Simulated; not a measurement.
Crystal: TiNi.

```
Ni Ti
1.0
     2.98807    0.00000    0.00000
     0.00000    2.98807    0.00000
     0.00000    0.00000    2.98807
Ni Ti
1 1
Direct
  0.00000 0.00000 0.00000
  0.50000 0.50000 0.50000
```

The cell comes from a database or a generator and needn't be the stable form of this composition.

Below is the output of the program for this cell. Logs are shortened: lines on timing, memory, paths and dates and some standing lists are left out, and cuts for length are marked.

```text
Warning: RAYON_NUM_THREADS=2 ignored (pool sized by the plan → 2); use --threads N
Engine: dft, x86_64-unknown-linux-gnu
Pseudopotentials: kind: paw
Pseudopotential: Ni, paw, valence charge 18, recommended cutoff 420 eV (normal), Ni.paw
Pseudopotential: Ti, paw, valence charge 12, recommended cutoff 420 eV (normal), Ti.paw
Functional definition: PBE
  parameter kappa = 0.804
  parameter beta = 0.06672455060314922
  exchange = pbe_x(kappa = kappa, mu = beta*pi^2/3)
  correlation = pbe_c(beta = beta)
Crystal: 2 atoms, lattice volume = 26.679 Å³
Basis set: ecut = 420 eV, 485 PW (Γ), exchange–correlation on 40×40×40 points (8 copies of the dense FFT grid, shifted against one another)
Bands: 20, of which v1, the nominal top of the filled ones, is band 15 counted from 1 (14 counted from 0)
Symmetry: 48 space group operations
Space group: Pm-3m (ITA 221), of the structure as read, at distance tolerance 3.0e-5 Å
Magnetic group: BNS 221.92 (UNI 1594), of the structure as read, at distance tolerance 3.0e-5 Å
k-points: 35 of 729
Non-local potential: Ni, projectors of the file, l = 0: 3, l = 1: 2, l = 2: 3, l = 3: 1
Non-local potential: Ti, projectors of the file, l = 0: 3, l = 1: 2, l = 2: 3, l = 3: 1
PAW form: soft (Blöchl's): semilocal exchange-correlation on the pseudo side does not see the compensation charge
PAW one-centre angular grid: Ni, 590 points (default); XC on 64 Gauss nodes
PAW one-centre angular grid: Ti, 590 points (default); XC on 64 Gauss nodes
Initial density: superposition of atomic densities (chi_scale 0.1, normalization cell)
Starting moments: Σ|m| = 2 μB on 2 of 2 sites
Initial wavefunctions: pseudopotential atomic-orbital guess
Functional: x = pbe(κ = 0.804, μ = 0.2195149727645171), c = pbe(β = 0.06672455060314922)
SCF iter   1: F=—  HF=-8339.895543 eV  |F-HF|=—  |Δ(HF+E_count)|=         —  Δρ=1.01e-1 (↑1.01e-1 ↓4.90e-2)  dr2=1.39e0  dr2_m=1.23e0  M=0.480 μB ∫|m|=0.485 μB  β_m=0.30  ethr=3.10e-3  ⟨swp⟩=3.5  Hψ=5254  notcnv=0
Mixer restart at iter 1: flushing history
preconditioner: auto → none  [insulator: Δε(μ)=0.067 eV  Ē_g=5.188 eV  σ=0.023 eV  W_gap=0.66  n_scr=6 (ndim 8)  ℏωp=26.9 eV  f_vac=0.000  D(μ)=1.99/eV (n_scr^D=26)  ε∞_Penn≈27.9]
SCF iter   2: F=—  HF=-8339.280549 eV  |F-HF|=—  |Δ(HF+E_count)|=   6.15e-1  Δρ=6.13e-2 (↑4.75e-2 ↓6.13e-2)  dr2=3.18e-1  dr2_m=6.68e-1  M=0.496 μB ∫|m|=0.498 μB  β_m=0.46  ethr=3.10e-3  ⟨swp⟩=3.1  Hψ=3015  notcnv=0  defer=41
SCF iter   3: F=—  HF=-8340.080143 eV  |F-HF|=—  |Δ(HF+E_count)|=   8.00e-1  Δρ=5.75e-2 (↑5.75e-2 ↓2.36e-2)  dr2=9.00e-1  dr2_m=1.91e-1  M=0.414 μB ∫|m|=0.418 μB  β_m=0.42  ethr=1.06e-3  ⟨swp⟩=3.4  Hψ=3047  notcnv=0  defer=41
[... 13 lines left out ...]
Absolute magnetization: 0.3511 μB (∫|ρ↑−ρ↓|, with the PAW one-centre terms)
Spin contamination: 0.0003 ħ² per cell (⟨S²⟩ above its minimum at these occupations)
Per-site moments (μB) at R_I (Å): [(0.14763724367952094, 1.0674432354167402), (0.14276438915465445, 1.0674432354167402)]
Free energy (F): -8340.090126 eV
Harris-Foulkes:  -8340.090126 eV  (|F-HF|=9.46e-11)
Internal energy: -8340.089833 eV  (E = F + TS)
E sigma→0 (E₀):  -8340.089979 eV
Entropy (-TS):   -0.000293 eV (-0.147 meV/atom)
Fermi energy:    16.506301 eV
--- Per-component energies (eV) ---
  E_band       = -446.020834
  E_kinetic    = 556.583457
  E_local      = -4571.011629  (includes V_loc(G=0)·N_el)
  E_nonlocal   = 640.755182
  E_hartree    = 1927.257674
  E_xc         = -183.470190
  E_vxc        = -232.894911  (∫ρ·V_xc dr)
  E_paw        = -2675.956070  (= ΣΔE_a)
  E_vpaw       = -693.969726  (= ΣTr[D̂ρ^β])
  E_aug_tail   = 0.000623  (compensation charges beyond the density's cutoff)
  E_ewald      = -4034.248881
  E_smearing   = -0.000293  (= −TS)
  E_closure    = 0.000000  (closes the sum)
  Σ components = -8340.090126   (vs F -8340.090126, Δ=0.00e0)
--- Forces (eV/Å), atoms counted from 1 ---
  atom   1  Ni    -0.00000000     0.00000000    -0.00000000
  atom   2  Ti     0.00000000     0.00000000     0.00000000
  max |Σ_I F_I| component: 2.43e-30 eV/Å
--- Stress (GPa, compression-positive) ---
        3.851005       0.000000       0.000000
        0.000000       3.851005       0.000000
        0.000000       0.000000       3.851005
  P = ⅓ Tr σ = 3.8510 GPa (38.510 kbar)
--- Band table (eV; the first three rows and the last of 70) ---
  k-point 0 ↑: bands = ["-87.1362", "-47.5194", "-47.5194", "-47.5194", "-40.6984", "-16.8097", "-16.8097", "-16.8097", "8.5904", "12.4985", "12.4985", "14.4550", "14.4550", "14.4550", "16.8616", "16.8616", "19.0357", "19.0357", "19.0357", "25.1112"]
  k-point 1 ↑: bands = ["-87.1361", "-47.5212", "-47.5192", "-47.5192", "-40.6945", "-16.8453", "-16.8071", "-16.8071", "8.8318", "12.5953", "12.5959", "14.4386", "14.4386", "14.4885", "16.7612", "16.8981", "18.7266", "18.7266", "18.9956", "24.0120"]
  k-point 2 ↑: bands = ["-87.1358", "-47.5258", "-47.5189", "-47.5189", "-40.6846", "-16.9348", "-16.8004", "-16.8004", "9.5256", "12.8244", "12.8675", "14.4013", "14.4013", "14.5764", "16.4779", "16.9040", "18.0749", "18.0749", "18.8911", "22.0908"]
  k-point 34 ↓: bands = ["-86.9735", "-47.3742", "-47.3742", "-47.3742", "-40.4702", "-16.8848", "-16.8845", "-16.8845", "13.6039", "13.7004", "13.7004", "14.2996", "14.3452", "14.3452", "15.4871", "15.4871", "19.5469", "19.5469", "22.8475", "23.3456"]
```

Q: What input gives this log?

A: Single point with PBE, collinear spin, ferromagnetic start. The files as run (others can give the same):

input.yaml
```yaml
crystal:
  lattice:
    - [2.98806613, 0.0, 0.0]
    - [0.0, 2.98806613, 0.0]
    - [0.0, 0.0, 2.98806613]
  atoms:
    - { symbol: Ni, position: [0.0, 0.0, 0.0], spin: 1.0 }
    - { symbol: Ti, position: [0.5, 0.5, 0.5], spin: 1.0 }
hamiltonian:
  xc: pbe
  pseudopotentials: { kind: paw }
magnetization:
  spin_polarized: true
kpoints:
  mp_grid: { grid: [9, 9, 9] }
scf:
  occupations: { method: gaussian, width: 0.023 }
output:
  forces: true
  stress: true
  eigenvalues: true
```

Potentials or basis: built-in PAW.
Launch:
```console
$ dft run input.yaml --threads 2 --pin off --max-ram 5632MiB --backend cpu --events-out ev --progress --plain --runs-dir out
```

Cost: a run of the PBE single point behind this (2 atoms in its input) took 3.4 s on 2 threads of Intel Xeon Platinum 8259CL (Skylake/Cascade Lake), with a peak memory of 0.39 GiB. The host was shared, and the program was a development build.
